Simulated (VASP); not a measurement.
# BaGaSnH: electric field gradients with PBE

Crystal: BaGaSnH.

```
Ba Ga Sn H
1.0
     4.59140    0.00000    0.00000
    -2.29570    3.97627    0.00000
     0.00000    0.00000    5.42570
Ba Ga Sn H
1 1 1 1
Direct
  0.33333 0.66667 0.00000
  0.00000 0.00000 0.58770
  0.66667 0.33333 0.45940
  0.00000 0.00000 0.90920
```

```json
{
 "Program": "VASP 6.6.1",
 "Task": "electric field gradients",
 "Functional": "PBE",
 "Potentials or basis": "VASP PAW PBE potentials, release 64 (Ba_sv, Ga_d, Sn_d, H)",
 "Cutoff": "520 eV",
 "k mesh": "8 × 8 × 6",
 "Occupations": "fermi-dirac, width 0.02 eV",
 "Spin": "no spin polarisation",
 "Dipole correction": "no",
 "Further INCAR settings": "ALGO = Fast; EDIFF = 1e-08; NBANDS = 27"
}
```

```json
{
  "Pressure": "0.2 GPa",
  "Largest force": "0.035 eV/Å",
  "Band gap on the k mesh": "0.07 eV, direct"
}
```

Forces in eV/Å, atoms in the order of the input:
```
Ba   0.000  0.000  0.007
Ga   0.000  0.000 -0.035
Sn   0.000  0.000 -0.005
H    0.000  0.000  0.033
```

Stress tensor (GPa, compression positive):
```
0.32 0.00 0.00
0.00 0.32 0.00
0.00 0.00 0.08
```

Levels at points of the mesh, in eV from the valence-band top:
```csv
k point,band 16,band 17,band 18,band 19,band 20,band 21,band 22,band 23
"(0.00, 0.00, 0.00)",-4.66,-1.40,-0.54,-0.54,0.51,3.07,3.07,3.27
"(0.50, 0.00, 0.00)",-6.52,-3.27,-1.26,-0.86,0.51,1.51,2.55,2.89
"(0.00, 0.00, 0.50)",-5.68,-0.26,0.00,0.00,0.07,1.35,1.35,2.34
"(0.50, 0.00, 0.50)",-6.03,-3.70,-1.74,-1.26,1.45,2.83,3.35,4.74
```

Electric field gradients, principal values (V/Å²):
| atom | Vxx | Vyy | Vzz |
| --- | --- | --- | --- |
| 1 Ba | -25.451 | -25.451 | 50.902 |
| 2 Ga | -11.149 | -11.154 | 22.303 |
| 3 Sn | 63.069 | 63.070 | -126.139 |
| 4 H | -1.983 | -1.983 | 3.966 |

Wall time 2.7 min on 1 thread of Intel(R) Xeon(R) Platinum 8559C (Emerald Rapids), on a shared host, peak memory 0.32 GiB.

Caveat: spin-orbit coupling is left out, which moves the levels of the heavy elements. PBE gaps usually lie below the measured ones, often by a third to a half.
